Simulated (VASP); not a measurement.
Wanted: the native input for a VASP 6.6.1 run.

* Task: relaxation of cell and atoms
* Functional: r2SCAN
* Potentials or basis: VASP PAW PBE potentials, release 64 (Zr_sv, Ti_sv, N)
* Cutoff: 600 eV
* k mesh: 7 × 7 × 7
* Occupations: gaussian, width 0.05 eV
* Spin: no spin polarisation
* Further INCAR settings: ALGO = Normal; EDIFF = 1e-06; IBRION = 2; EDIFFG = -0.01; NSW = 60; ISIF = 3

The structure of ZrTiN2 lies in POSCAR:

```
ZrTiN2
1.0
    1.5739121241      0.9086985885      5.1181518042
   -1.5739121241      0.9086985885      5.1181518042
    0.0000000000     -1.8173971771      5.1181518042
Zr Ti N
1 1 2
Direct
    0.5000000000      0.5000000000      0.5000000000
    0.0000000000      0.0000000000      0.0000000000
    0.2563260000      0.2563260000      0.2563260000
    0.7436740000      0.7436740000      0.7436740000
```

The cell comes from a database or a generator and needn't be the stable form of this composition.

These files were run (other wordings do the same):

INCAR

```
SYSTEM = ZrTiN2
  PREC = Accurate
  ENCUT = 600
  EDIFF = 1E-6
  ISMEAR = 0
  SIGMA = 0.05
  LREAL = .False.
  LASPH = .True.
  NELM = 100
  ALGO = Normal
  ISIF = 3
  LWAVE = .False.
  LCHARG = .False.
  METAGGA = R2SCAN
  LMIXTAU = .True.
  IBRION = 2
  NSW = 60
  EDIFFG = -0.01
```

KPOINTS

```
regular mesh
0
Gamma
  7 7 7
  0 0 0
```

Potentials or basis: VASP PAW PBE potentials, release 64 (Zr_sv, Ti_sv, N).

Run with:

```bash
$ cat potpaw_PBE.64/Zr_sv/POTCAR potpaw_PBE.64/Ti_sv/POTCAR potpaw_PBE.64/N/POTCAR > POTCAR
$ mpirun -np 1 vasp_std > vasp.out
```

Results of the run:

* Relaxed volume: 10.82 Å³/atom
* Relaxed cell: a = 5.395 Å, b = 5.395 Å, c = 5.395 Å, α = 33.79°, β = 33.79°, γ = 33.79°
* Space group after relaxing (to 0.05 Å): R-3m (No. 166)
* Energy gained by relaxing: 2.7 meV/atom
* Ionic steps: 10
* Pressure after relaxing: 0.0 GPa
* Band gap on the k mesh: none (metal or under the smearing width)

Caveat: the PAW data sets were made with another functional, which shifts forces and pressure a little.

Run time: 53 min on 1 thread of Intel(R) Xeon(R) Platinum 8259CL CPU @ 2.50GHz (Skylake/Cascade Lake), on a shared host, peak memory 0.4 GiB.
